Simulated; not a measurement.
# WS2: relaxing cell and atoms and elastic constants

Aim: for WS2, 2 runs in a chain (relaxing cell and atoms and elastic constants).

The COD entry's cell or inner coordinates are ideal or old and differ from later refinements, so a difference from it is no clean test against experiment.

Method: DFT LDA, scalar-relativistic, plane waves, PAW.

**Experimental background.**

“Random anion distribution in MSxSe2−x (M = Mo, W) crystals and nanosheets”, 2018, pmc:9078701 quotes, for a bulk crystal of WS2: lattice constant a 3.1532 ± 0.0004 Å; lattice constant c 12.323 ± 0.005 Å.

How close the calculation comes is told below.

### Step 1. The system as given

It takes space group P6_3/mmc (No. 194, hexagonal). Conventional cell: a = 3.180 Å, b = 3.180 Å, c = 12.500 Å, α = 90.00°, β = 90.00°, γ = 120.00°. W (site symmetry -6m2) is surrounded by 6 S at 2.41 Å. Around S (site symmetry 3m) lie 3 W at 2.41 Å.

Structure file:

```cif
data_structure
_symmetry_space_group_name_H-M 'P6_3/mmc'
_symmetry_Int_Tables_number 194
_cell_length_a 3.1800
_cell_length_b 3.1800
_cell_length_c 12.5000
_cell_angle_alpha 90.000
_cell_angle_beta 90.000
_cell_angle_gamma 120.000
_cell_volume 109.47
loop_
_atom_site_label
_atom_site_type_symbol
_atom_site_symmetry_multiplicity
_atom_site_Wyckoff_symbol
_atom_site_fract_x
_atom_site_fract_y
_atom_site_fract_z
_atom_site_occupancy
W1 W 2 c 0.33333 0.66667 0.25000 1
S1 S 4 f 0.33333 0.66667 0.62500 1
```

The structure rests on an entry of the Crystallography Open Database; cell or positions may have been set otherwise for this series.

### Step 2. Relaxing cell and atoms: WS2, no spin

File input.yaml:

```yaml
crystal:
  lattice:
    - [3.18, 0.0, 0.0]
    - [-1.59, 2.753960784, 0.0]
    - [0.0, 0.0, 12.5]
  atoms:
    - { symbol: W, position: [0.3333333333, 0.6666666667, 0.25] }
    - { symbol: W, position: [0.6666666667, 0.3333333333, 0.75] }
    - { symbol: S, position: [0.3333333333, 0.6666666667, 0.625] }
    - { symbol: S, position: [0.6666666667, 0.3333333333, 0.125] }
    - { symbol: S, position: [0.3333333333, 0.6666666667, 0.875] }
    - { symbol: S, position: [0.6666666667, 0.3333333333, 0.375] }
scf:
  occupations: { method: fixed }
output:
  forces: true
  stress: true
  eigenvalues: true
  write_density: true
  write_potential: true
  elf: true
  volumetric_format: npy
hamiltonian:
  xc: lda
relax:
  f_tol: 0.001
  max_steps: 60
  cell: { stress_tol: 0.03 }
kpoints:
  mp_grid: { grid: [12, 12, 3] }
```

Launch:

```sh
$ dft run input.yaml --threads 16 --pin off --max-ram 24576MiB --backend cpu --events-out ev --progress --plain --runs-dir out
```

Log:

```text
Warning: RAYON_NUM_THREADS=16 ignored (pool sized by the plan → 16); use --threads N
Engine: dft, aarch64-unknown-linux-gnu
Pseudopotentials: kind: paw
Pseudopotential: W, paw, valence charge 14, recommended cutoff 420 eV (normal), W.paw
Pseudopotential: S, paw, valence charge 6, recommended cutoff 420 eV (normal), S.paw
Functional definition: SPW92
  exchange = slater_x
  correlation = pw_c
Crystal: 6 atoms, lattice volume = 109.470 Å³
Basis set: ecut = 420 eV, 2129 PW (Γ)
Bands: 32, of which v1, the nominal top of the filled ones, is band 26 counted from 1 (25 counted from 0)
Symmetry: 24 space group operations
Space group: P63/mmc (ITA 194), of the structure as read, at distance tolerance 4.8e-5 Å
k-points: 38 of 432
Non-local potential: W, projectors of the file, l = 0: 3, l = 1: 2, l = 2: 2, l = 3: 1
Non-local potential: S, projectors of the file, l = 0: 2, l = 1: 2, l = 2: 2
PAW form: soft (Blöchl's): semilocal exchange-correlation on the pseudo side does not see the compensation charge
PAW frozen core: W, regenerated for the run's functional, and the local potential with it (the file was generated under x = pbe(κ = 0.804, μ = 0.2195149727645171), c = pbe(β = 0.06672455060314922))
PAW frozen core: S, regenerated for the run's functional, and the local potential with it (the file was generated under x = pbe(κ = 0.804, μ = 0.2195149727645171), c = pbe(β = 0.06672455060314922))
PAW one-centre angular grid: W, 590 points (default); XC on 64 Gauss nodes
PAW one-centre angular grid: S, 110 points (default); XC on 64 Gauss nodes
Initial density: superposition of atomic densities (neutral atoms: chi_scale 0, normalization atom), corrected by the library's trained network
Initial wavefunctions: pseudopotential atomic-orbital guess
Functional: x = slater, c = lda
SCF iter   1: F=—  HF=-23743.324253 eV  |F-HF|=—  |Δ(HF+E_count)|=         —  Δρ=1.00e-2  dr2=1.86e-1  ethr=1.77e-3  ⟨swp⟩=5.0  Hψ=4859  notcnv=0  defer=118
preconditioner: auto → Resta (q_TF=auto, 2.410 Å⁻¹)  ε∞=7.7  [insulator: Δε(μ)=0.971 eV  Ē_g=8.240 eV  n_scr=26 (ndim 8)  ℏωp=21.3 eV  f_vac=0.025  ε∞_Penn≈7.7]
SCF iter   2: F=—  HF=-23743.296783 eV  |F-HF|=—  |Δ(HF+E_count)|=   2.75e-2  Δρ=3.94e-3  dr2=7.87e-3  ethr=3.58e-4  ⟨swp⟩=2.1  Hψ=1711  notcnv=0  defer=147
SCF iter   3: F=—  HF=-23743.296226 eV  |F-HF|=—  |Δ(HF+E_count)|=   5.57e-4  Δρ=2.20e-3  dr2=2.40e-3  ethr=1.51e-5  ⟨swp⟩=2.0  Hψ=1646  notcnv=0  defer=152
SCF iter   4: F=—  HF=-23743.296233 eV  |F-HF|=—  |Δ(HF+E_count)|=   6.59e-6  Δρ=7.24e-4  dr2=3.15e-4  ethr=4.62e-6  ⟨swp⟩=1.0  Hψ=1163  notcnv=0  defer=146
SCF iter   5: F=—  HF=-23743.296216 eV  |F-HF|=—  |Δ(HF+E_count)|=   1.67e-5  Δρ=1.16e-4  dr2=1.81e-5  ethr=6.06e-7  ⟨swp⟩=2.0  Hψ=1813  notcnv=0  defer=80
SCF iter   6: F=—  HF=-23743.296213 eV  |F-HF|=—  |Δ(HF+E_count)|=   2.65e-6  Δρ=1.30e-5  dr2=3.07e-7  ethr=3.48e-8  ⟨swp⟩=2.2  Hψ=1561  notcnv=0  defer=57
SCF iter   7: F=-23743.296213 eV  HF=-23743.296213 eV  |F-HF|=1.39e-9  |Δ(HF+E_count)|=   4.05e-8  Δρ=2.55e-6  dr2=8.36e-9  ethr=1.92e-10  ⟨swp⟩=15.3  Hψ=9894  notcnv=0
SCF 1 converged in 7 iterations: F = -23743.296213 eV  dr2 = 8.36e-9
relax step   1: F+E_penalty+E_count = -23743.29621341 eV  Δ(F+E_penalty+E_count) = +0.000e0 eV  max|allowed force component| = 3.576e-1 eV/Å  Δτ_max = 0.0000 Å  P = -5.625 GPa  Ω = 109.470 Å³  (7 SCF iters, dr2 threshold 1.00e-7 eV, accepted)
Crystal: 6 atoms, lattice volume = 97.153 Å³
Basis set: ecut = 420 eV, 1877 PW (Γ)
Initial density: handed on by an earlier stage of this run
Initial wavefunctions: those handed on with the density
iter 1 solved again at ethr=7.39e-4 eV; its pass at ethr=3.10e-3 eV (dr2=3.84e-1 eV) is discarded
SCF iter   1: F=—  HF=-23743.291660 eV  |F-HF|=—  |Δ(HF+E_count)|=         —  Δρ=9.70e-3  dr2=3.83e-1  ethr=7.39e-4  ⟨swp⟩=1.0  Hψ=6242  notcnv=0  defer=82
preconditioner: auto → Resta (q_TF=auto, 2.458 Å⁻¹)  ε∞=7.8  [insulator: Δε(μ)=0.800 eV  Ē_g=8.688 eV  n_scr=26 (ndim 8)  ℏωp=22.6 eV  f_vac=0.000  ε∞_Penn≈7.8]
SCF iter   2: F=—  HF=-23743.231796 eV  |F-HF|=—  |Δ(HF+E_count)|=   5.99e-2  Δρ=5.37e-3  dr2=4.75e-2  ethr=7.36e-4  ⟨swp⟩=2.1  Hψ=1628  notcnv=0  defer=146
SCF iter   3: F=—  HF=-23743.219175 eV  |F-HF|=—  |Δ(HF+E_count)|=   1.26e-2  Δρ=1.95e-3  dr2=1.24e-2  ethr=9.13e-5  ⟨swp⟩=2.0  Hψ=1729  notcnv=0  defer=151
SCF iter   4: F=—  HF=-23743.216526 eV  |F-HF|=—  |Δ(HF+E_count)|=   2.65e-3  Δρ=6.76e-4  dr2=5.51e-4  ethr=2.38e-5  ⟨swp⟩=2.4  Hψ=1757  notcnv=0  defer=150
SCF iter   5: F=—  HF=-23743.216447 eV  |F-HF|=—  |Δ(HF+E_count)|=   7.91e-5  Δρ=1.15e-4  dr2=1.19e-5  ethr=1.06e-6  ⟨swp⟩=2.0  Hψ=1872  notcnv=0  defer=149
SCF iter   6: F=-23743.216452 eV  HF=-23743.216452 eV  |F-HF|=4.69e-8  |Δ(HF+E_count)|=   4.52e-6  Δρ=1.84e-5  dr2=3.81e-7  ethr=1.15e-9  ⟨swp⟩=16.2  Hψ=11948  notcnv=0
the search or the solves at the SCF's close seem to have found levels that the self-consistency loop had missed (the run counts 2). By its estimate they hold under 1e-12 electrons; where the run keeps them, the occupations were computed again with them
SCF 2 converged in 6 iterations: F = -23743.216452 eV  dr2 = 3.81e-7
relax step   2: F+E_penalty+E_count = -23743.21645168 eV  Δ(F+E_penalty+E_count) = +7.976e-2 eV  max|allowed force component| = 2.307e-1 eV/Å  Δτ_max = 0.0912 Å  P = +5.490 GPa  Ω = 97.153 Å³  energy of the carried Pulay correction = +1.946e-3 eV  (6 SCF iters, dr2 threshold 6.00e-7 eV, rejected (line search))
Crystal: 6 atoms, lattice volume = 103.950 Å³
Basis set: ecut = 420 eV, 2009 PW (Γ)
iter 1 solved again at ethr=2.67e-4 eV; its pass at ethr=3.10e-3 eV (dr2=1.39e-1 eV) is discarded
SCF iter   1: F=—  HF=-23743.406922 eV  |F-HF|=—  |Δ(HF+E_count)|=         —  Δρ=5.66e-3  dr2=1.38e-1  ethr=2.67e-4  ⟨swp⟩=1.0  Hψ=6222  notcnv=0  defer=101
preconditioner: auto → Resta (q_TF=auto, 2.431 Å⁻¹)  ε∞=7.6  [insulator: Δε(μ)=0.898 eV  Ē_g=8.526 eV  n_scr=26 (ndim 8)  ℏωp=21.9 eV  f_vac=0.011  ε∞_Penn≈7.6]
SCF iter   2: F=—  HF=-23743.384765 eV  |F-HF|=—  |Δ(HF+E_count)|=   2.22e-2  Δρ=3.17e-3  dr2=1.94e-2  ethr=2.66e-4  ⟨swp⟩=2.0  Hψ=1612  notcnv=0  defer=149
SCF iter   3: F=—  HF=-23743.379743 eV  |F-HF|=—  |Δ(HF+E_count)|=   5.02e-3  Δρ=1.14e-3  dr2=5.24e-3  ethr=3.74e-5  ⟨swp⟩=2.1  Hψ=1702  notcnv=0  defer=152
SCF iter   4: F=—  HF=-23743.378650 eV  |F-HF|=—  |Δ(HF+E_count)|=   1.09e-3  Δρ=4.29e-4  dr2=2.70e-4  ethr=1.01e-5  ⟨swp⟩=2.2  Hψ=1717  notcnv=0  defer=152
SCF iter   5: F=—  HF=-23743.378612 eV  |F-HF|=—  |Δ(HF+E_count)|=   3.84e-5  Δρ=8.99e-5  dr2=7.79e-6  ethr=5.19e-7  ⟨swp⟩=2.0  Hψ=1843  notcnv=0  defer=132
SCF iter   6: F=—  HF=-23743.378614 eV  |F-HF|=—  |Δ(HF+E_count)|=   2.70e-6  Δρ=1.68e-5  dr2=4.22e-7  ethr=1.50e-8  ⟨swp⟩=2.0  Hψ=1688  notcnv=0  defer=75
SCF iter   7: F=—  HF=-23743.378616 eV  |F-HF|=—  |Δ(HF+E_count)|=   1.70e-6  Δρ=3.00e-6  dr2=9.89e-9  ethr=8.11e-10  ⟨swp⟩=2.0  Hψ=1827  notcnv=0  defer=66
SCF iter   8: F=—  HF=-23743.378616 eV  |F-HF|=—  |Δ(HF+E_count)|=   6.77e-9  Δρ=5.59e-7  dr2=3.26e-10  ethr=1.90e-11  ⟨swp⟩=2.0  Hψ=1728  notcnv=0  defer=66
SCF iter   9: F=-23743.378616 eV  HF=-23743.378616 eV  |F-HF|=3.64e-12  |Δ(HF+E_count)|=  1.38e-10  Δρ=1.00e-7  dr2=1.44e-11  ethr=1.00e-12  ⟨swp⟩=13.9  Hψ=8270  notcnv=0
SCF 3 converged in 9 iterations: F = -23743.378616 eV  dr2 = 1.44e-11
relax step   3: F+E_penalty+E_count = -23743.37861602 eV  Δ(F+E_penalty+E_count) = -8.240e-2 eV  max|allowed force component| = 1.464e-1 eV/Å  Δτ_max = 0.0382 Å  P = -1.214 GPa  Ω = 103.950 Å³  energy of the carried Pulay correction = +8.442e-4 eV  (9 SCF iters, accepted)
[... 9 lines left out ...]
relax step   4: F+E_penalty+E_count = -23743.38190329 eV  Δ(F+E_penalty+E_count) = -3.287e-3 eV  max|allowed force component| = 2.921e-2 eV/Å  Δτ_max = 0.0096 Å  P = +0.017 GPa  Ω = 102.668 Å³  energy of the carried Pulay correction = +1.047e-3 eV  (5 SCF iters, dr2 threshold 6.00e-7 eV, accepted)
[... 9 lines left out ...]
relax step   5: F+E_penalty+E_count = -23743.38204532 eV  Δ(F+E_penalty+E_count) = -1.420e-4 eV  max|allowed force component| = 9.281e-3 eV/Å  Δτ_max = 0.0059 Å  P = +0.040 GPa  Ω = 103.017 Å³  energy of the carried Pulay correction = +9.913e-4 eV  (5 SCF iters, dr2 threshold 7.69e-8 eV, accepted)
[... 9 lines left out ...]
relax step   6: F+E_penalty+E_count = -23743.38207034 eV  Δ(F+E_penalty+E_count) = -2.502e-5 eV  max|allowed force component| = 7.854e-5 eV/Å  Δτ_max = 0.0014 Å  P = -0.000 GPa  Ω = 102.956 Å³  energy of the carried Pulay correction = +1.001e-3 eV  (5 SCF iters, dr2 threshold 6.74e-9 eV, accepted)
Initial wavefunctions: pseudopotential atomic-orbital guess (no wavefunctions were taken with the density)
iter 1 solved again at ethr=1.55e-7 eV; its pass at ethr=3.10e-3 eV (dr2=8.08e-5 eV) is discarded
SCF iter   1: F=—  HF=-23743.381172 eV  |F-HF|=—  |Δ(HF+E_count)|=         —  Δρ=7.29e-5  dr2=7.00e-7  ethr=1.55e-7  ⟨swp⟩=3.2  Hψ=8059  notcnv=0  defer=152
preconditioner: auto → Resta (q_TF=auto, 2.435 Å⁻¹)  ε∞=7.6  [insulator: Δε(μ)=0.843 eV  Ē_g=8.546 eV  n_scr=26 (ndim 8)  ℏωp=22.0 eV  f_vac=0.007  ε∞_Penn≈7.6]
SCF iter   2: F=—  HF=-23743.381168 eV  |F-HF|=—  |Δ(HF+E_count)|=   3.80e-6  Δρ=3.82e-5  dr2=1.88e-7  ethr=1.35e-9  ⟨swp⟩=2.0  Hψ=1787  notcnv=0  defer=120
SCF iter   3: F=—  HF=-23743.381168 eV  |F-HF|=—  |Δ(HF+E_count)|=   3.47e-8  Δρ=2.02e-6  dr2=6.04e-9  ethr=3.62e-10  ⟨swp⟩=2.2  Hψ=1596  notcnv=0  defer=120
SCF iter   4: F=—  HF=-23743.381168 eV  |F-HF|=—  |Δ(HF+E_count)|=  4.04e-10  Δρ=8.27e-7  dr2=2.38e-10  ethr=1.16e-11  ⟨swp⟩=2.0  Hψ=1760  notcnv=0  defer=120
SCF iter   5: F=-23743.381168 eV  HF=-23743.381168 eV  |F-HF|=3.64e-12  |Δ(HF+E_count)|=  7.64e-11  Δρ=1.10e-7  dr2=8.98e-12  ethr=1.00e-12  ⟨swp⟩=13.0  Hψ=7903  notcnv=0
SCF 7 converged in 5 iterations: F = -23743.381168 eV  dr2 = 8.98e-12
relax step   7: F+E_penalty+E_count = -23743.38116814 eV  Δ(F+E_penalty+E_count) = +9.022e-4 eV  max|allowed force component| = 9.471e-5 eV/Å  Δτ_max = 0.0000 Å  P = -0.003 GPa  Ω = 102.956 Å³  stress off target by 5.86e-3 GPa  SCF on the basis re-selected at this cell (its energy is not comparable with the rows above)  (5 SCF iters)
basis re-selected at this cell: Δ(F+E_penalty+E_count) = +9.022e-4 eV, ΔP = -0.003 GPa vs the last step (what re-selecting the basis moved, of the pressure what is left beyond the Pulay correction that the steps carried, after the strain that the cell walked since its last selection, with what the two solves' SCF thresholds leave and, on support functions, any second-order correction that the steps lacked; it is no measure of the basis error at this ecutwfc). This SCF's stress stands 5.86e-3 GPa from its target on what of the cell is left free (relax.cell.stress_tol is 3.00e-2 GPa) and its largest allowed force component is 9.47e-5 eV/Å (relax.f_tol is 1.00e-3 eV/Å): within both
SCF converged after 5 iterations
Free energy (F): -23743.381168 eV
Harris-Foulkes:  -23743.381168 eV  (|F-HF|=3.64e-12)
Internal energy: -23743.381168 eV  (E = F + TS)
E sigma→0 (E₀):  -23743.381168 eV
Fermi energy:    12.056939 eV
--- Per-component energies (eV) ---
  E_band       = -358.662992
  E_kinetic    = 1340.379018
  E_local      = -3427.079400  (includes V_loc(G=0)·N_el)
  E_nonlocal   = 130.611405
  E_hartree    = 1357.653492
  E_xc         = -919.676709
  E_vxc        = -834.682015  (∫ρ·V_xc dr)
  E_paw        = -18894.945229  (= ΣΔE_a)
  E_vpaw       = -283.198697  (= ΣTr[D̂ρ^β])
  E_aug_tail   = -0.000132  (compensation charges beyond the density's cutoff)
  E_ewald      = -3331.502709
  E_core_change = 1.179096  (= ΣΔE_core)
  E_smearing   = -0.000000  (= −TS)
  E_closure    = 0.000000  (closes the sum)
  Σ components = -23743.381168   (vs F -23743.381168, Δ=0.00e0)
--- Forces (eV/Å), atoms counted from 1 ---
  atom   1  W      0.00000000     0.00000000     0.00000000
  atom   2  W     -0.00000000    -0.00000000    -0.00000000
  atom   3  S     -0.00000000     0.00000000    -0.00009471
  atom   4  S     -0.00000000    -0.00000000    -0.00009471
  atom   5  S     -0.00000000     0.00000000     0.00009471
  atom   6  S      0.00000000    -0.00000000     0.00009471
  max |Σ_I F_I| component: 1.62e-17 eV/Å
--- Stress (GPa, compression-positive) ---
       -0.002296       0.000000       0.000000
       -0.000000      -0.002296      -0.000000
        0.000000      -0.000000      -0.005865
  P = ⅓ Tr σ = -0.0035 GPa (-0.035 kbar)
--- Band table (eV; the first three rows and the last of 38) ---
  k-point 0: bands = ["-62.4624", "-62.4624", "-26.7890", "-26.7889", "-26.5700", "-26.5700", "-26.5700", "-26.5700", "-3.7456", "-3.4775", "-2.1456", "-1.6275", "4.1666", "5.3531", "7.9978", "8.4646", "8.4646", "8.4796", "8.4796", "9.7488", "9.7488", "9.8091", "9.8091", "10.6086", "10.6521", "12.0569", "14.3664", "14.3664", "14.3762", "14.3762", "14.4442", "14.4442"]
  k-point 1: bands = ["-62.4624", "-62.4624", "-26.7889", "-26.7889", "-26.5700", "-26.5700", "-26.5700", "-26.5700", "-3.6899", "-3.5585", "-2.0062", "-1.7502", "4.4088", "4.9790", "8.4683", "8.4683", "8.4758", "8.4758", "8.5266", "9.5747", "9.7639", "9.7639", "9.7940", "9.7940", "11.4452", "11.9126", "14.3599", "14.3599", "14.3610", "14.3610", "14.5122", "14.5122"]
  k-point 2: bands = ["-62.4609", "-62.4609", "-26.7838", "-26.7838", "-26.5981", "-26.5981", "-26.5765", "-26.5765", "-3.6215", "-3.3530", "-2.0925", "-1.5900", "4.3134", "5.4993", "7.8183", "8.1504", "8.1763", "8.5845", "8.6064", "9.2811", "9.5527", "9.6187", "9.8169", "10.6766", "10.7778", "11.8152", "14.2521", "14.2602", "14.3123", "14.3161", "14.3850", "14.5630"]
  k-point 37: bands = ["-62.4376", "-62.4376", "-26.8746", "-26.8746", "-26.8341", "-26.8341", "-26.7022", "-26.7022", "-0.9155", "-0.9155", "-0.8832", "-0.8832", "5.2764", "5.3701", "5.7766", "5.7766", "6.6361", "6.7826", "7.2371", "7.2371", "8.1289", "8.1289", "8.9601", "8.9601", "11.2510", "11.3734", "13.3273", "13.3273", "14.1830", "14.8596", "15.4617", "15.4617"]
--- Relaxed structure (6 steps of the walk, 5 accepted, 1 SCFs on fresh bases) ---
  F+E_penalty+E_count = -23743.38116814 eV   max|allowed force component| = 9.471e-5 eV/Å   (the final SCF, on the basis selected at the relaxed cell)
  cell:  # Å, volume = 102.9555 Å³
    - [3.1268208266988484, 2.731249427768361e-33, -1.97375446928573e-33]
    - [-1.5634104133494242, 2.7079062690034625, 1.8738765053375317e-33]
    - [-9.100474244383972e-33, 4.026016255580006e-33, 12.159427244906695]
  atoms:
    - { symbol: W, position: [0.33333333333333326, 0.6666666666666665, 0.24999999999999997] }
    - { symbol: W, position: [0.6666666666666665, 0.33333333333333326, 0.7499999999999999] }
    - { symbol: S, position: [0.33333333333333326, 0.6666666666666665, 0.6215377977439766] }
    - { symbol: S, position: [0.6666666666666665, 0.33333333333333326, 0.12153779774397658] }
    - { symbol: S, position: [0.33333333333333326, 0.6666666666666665, 0.8784622022560233] }
    - { symbol: S, position: [0.6666666666666665, 0.33333333333333326, 0.3784622022560234] }
```

It took 9.9 s on 16 threads of Arm Neoverse N1, shared host; peak memory 0.73 GiB.

Step by step:

| step | E - E(step 1) (eV/cell) | largest force component (eV/Å) | pressure (GPa) | volume (Å³) |
| --- | --- | --- | --- | --- |
| 1 | 0.0000 | 0.3576 | -5.62 | 109.47 |
| 2 | 0.0798 | 0.2307 | 5.49 | 97.15 |
| 3 | -0.0824 | 0.1464 | -1.21 | 103.95 |
| 4 | -0.0857 | 0.0292 | 0.02 | 102.67 |
| 5 | -0.0858 | 0.0093 | 0.04 | 103.02 |
| 6 | -0.0859 | 0.0001 | 0.00 | 102.96 |
| 7 | -0.0850 | 0.0001 | 0.00 | 102.96 |

Step 1 is the start. Step 7 repeats the geometry before it on a plane-wave basis chosen anew for that cell, so its energy need not be comparable with the rows above. Step 2 was tried and not accepted.

|  | before | after | change |
| --- | --- | --- | --- |
| a (Å) | 3.180 | 3.127 | -1.7 % |
| b (Å) | 3.180 | 3.127 | -1.7 % |
| c (Å) | 12.500 | 12.159 | -2.7 % |
| volume (Å³/atom) | 18.24 | 17.16 | -6.0 % |
| shortest distance (Å) | 2.411 | 2.387 | -1.0 % |
| space group (0.01 Å) | P6_3/mmc | P6_3/mmc | same |

The run keeps the 24 symmetry operations of the start, so it could not have lowered the symmetry.

Density in a lattice plane of the grid's cell (edges 3.13 and 12.16 Å, at 0.333 of the third edge), which holds W and S.

Ten even steps from '0' (0.05 e/Å³) to '9' (4.46 e/Å³):
```
000000
010000
010000
000373
101999
000383
010000
010000
000000
000000
000010
000212
000212
000111
121000
000111
000212
000212
000010
000000
```
Columns run along the first of these edges and rows up along the second, over one cell in 6 and 20 even steps from the bottom left corner. Atoms in the plane (fractional): W at (0.67, 0.75), S at (0.67, 0.12), S at (0.67, 0.38).

ELF in the same plane.

Values, 12 rows by 6 columns:
```
0.66 0.77 0.64 0.22 0.08 0.21
0.58 0.68 0.56 0.25 0.28 0.25
0.23 0.32 0.26 0.71 0.07 0.68
0.57 0.68 0.56 0.25 0.29 0.25
0.65 0.77 0.63 0.22 0.08 0.21
0.05 0.07 0.06 0.19 0.37 0.19
0.65 0.11 0.64 0.87 0.75 0.86
0.57 0.17 0.56 0.79 0.54 0.79
0.23 0.41 0.26 0.19 0.19 0.20
0.57 0.17 0.56 0.80 0.55 0.79
0.66 0.11 0.64 0.87 0.80 0.87
0.04 0.06 0.05 0.15 0.35 0.15
```
Columns run along the first of these edges and rows up along the second, over one cell in 6 and 12 even steps from the bottom left corner. Atoms in the plane (fractional): W at (0.67, 0.75), S at (0.67, 0.12), S at (0.67, 0.38).

Both are smooth fields of the valence electrons: close to the nuclei they are not physical.

Maxima of ELF outside the ion cores: 0.96 beside S, off the lines to its neighbours, 0.9 Å from S; 0.87 on the S–W line, 0.8 Å from S; 0.53 between the atoms, 1.8 Å from W.

(Part 1 of 2 ends here.)
